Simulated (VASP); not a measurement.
Here is a VASP 6.6.1 calculation.

Contents of INCAR:

```
  PREC = Accurate
  ENCUT = 520
  EDIFF = 1E-8
  ISMEAR = -1
  SIGMA = 0.02
  LREAL = Auto
  LASPH = T
  NELM = 80
  ALGO = Fast
  ISIF = 2
  LWAVE = F
  LCHARG = F
  GGA = PE
  LEFG = T
  NBANDS = 34
```

KPOINTS

```
regular mesh
0
Gamma
  6 6 6
```

File POSCAR:

```
LiH2N
1.0
    0.0000000000      3.4544300000      5.3633600000
    3.4259010000      0.0000000000      5.3633600000
    3.4259010000      3.4544300000      0.0000000000
Li H N
4 8 4
Direct
    0.6175310000      0.6175310000      0.3824690000
    0.3824690000      0.3824690000      0.6175310000
    0.6324690000      0.6324690000      0.8675310000
    0.8675310000      0.8675310000      0.6324690000
    0.6945220000      0.2239260000      0.9714070000
    0.2239260000      0.6945220000      0.1101450000
    0.1101450000      0.9714070000      0.2239260000
    0.9714070000      0.1101450000      0.6945220000
    0.5554780000      0.0260740000      0.2785930000
    0.0260740000      0.5554780000      0.1398550000
    0.1398550000      0.2785930000      0.0260740000
    0.2785930000      0.1398550000      0.5554780000
    0.7394760000      0.2605240000      0.7394760000
    0.2605240000      0.7394760000      0.2605240000
    0.5105240000      0.9894760000      0.5105240000
    0.9894760000      0.5105240000      0.9894760000
```

Potentials or basis: VASP PAW PBE potentials, release 64 (Li_sv, H, N).

The run is started by

```bash
$ cat potpaw_PBE.64/Li_sv/POTCAR potpaw_PBE.64/H/POTCAR potpaw_PBE.64/N/POTCAR > POTCAR
$ mpirun -np 1 vasp_std > vasp.out
```

Q: Estimate the band gap on the k mesh.

A: 3.38 eV, direct.

Q: What does it give for the largest force?

A: 0.158 eV/Å.

Forces on the atoms (eV/Å):
```
Li   0.000  0.000 -0.019
Li   0.000  0.000  0.019
Li   0.000  0.000  0.019
Li   0.000  0.000 -0.019
H   -0.022 -0.039 -0.027
H    0.022  0.039 -0.027
H   -0.022  0.039  0.027
H    0.022 -0.039  0.027
H    0.022  0.039  0.027
H   -0.022 -0.039  0.027
H    0.022 -0.039 -0.027
H   -0.022  0.039 -0.027
N    0.000 -0.158  0.000
N    0.000  0.158  0.000
N    0.000  0.158  0.000
N    0.000 -0.158  0.000
```

 A k mesh can miss the band edges.

The VASP run behind this (16 atoms in its input) took 21 min on one MPI rank of Intel Xeon Platinum 8375C (Ice Lake). The host was shared, so the time is rough.
